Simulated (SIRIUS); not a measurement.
## CuCl under changes of volume

One of the cells (21.250 Å³/atom); the others are scaled copies at fixed shape and fractional positions:

```
CELL_PARAMETERS angstrom
3.91000 0.00000 0.00000
-1.95500 3.38616 0.00000
0.00000 0.00000 6.42000
ATOMIC_POSITIONS crystal
Cu 0.66667 0.33333 0.50000
Cu 0.33333 0.66667 0.00000
Cl 0.66667 0.33333 0.88500
Cl 0.33333 0.66667 0.38500
```

```yaml
Program: SIRIUS 7.12.0
Functional: PBEsol
Potentials_or_basis: PseudoDojo 0.4.1 PBEsol standard (scalar relativistic)
Cutoff: 1254 eV
Density_cutoff: 5016 eV
k_mesh: 8 × 8 × 4
Occupations: fermi-dirac, width 0.05 eV
Spin: no spin polarisation
```

```tsv
volume (Å³/atom)	energy over the lowest point (meV/atom)	pressure (GPa)	gap on the mesh (eV)	largest force (eV/Å)
19.975	0.00	-3.8	0.43	0.080
20.400	11.08	-4.6	0.39	0.060
20.825	24.22	-5.3	0.36	0.041
21.250	?	?	?	?
21.675	55.56	-6.5	0.31	0.010
22.100	73.31	-6.9	0.28	0.004
22.525	92.19	-7.3	0.26	0.017
```

Q: What does the run at 21.250 Å³/atom give?

A: Energy over the lowest point 39.13 meV/atom; pressure -5.9 GPa; gap on the mesh 0.33 eV; largest force 0.025 eV/Å.

Worked out: A Birch-Murnaghan fit of order 3 (a polynomial in V^(-2/3)) to the other rows has no minimum within the range. It gives 39.12 meV/atom at 21.250 Å³/atom, against the run's 39.13, and -dE/dV = -5.9 GPa, against -5.9. A straight line through the other rows of the gap, of slope -1.39 eV per unit of ln V, gives 0.34 eV, against the run's 0.33.

Energies are extrapolated to zero smearing.

A mesh can miss the band edges.

Timing: 7 timed runs behind this (PBEsol single point; inputs of 4 atoms) took 81 s to 3 min of wall time each (median 2.4 min), on 4 threads of AMD EPYC 7R43 (Zen 3). The hosts were shared, so the times are rough.
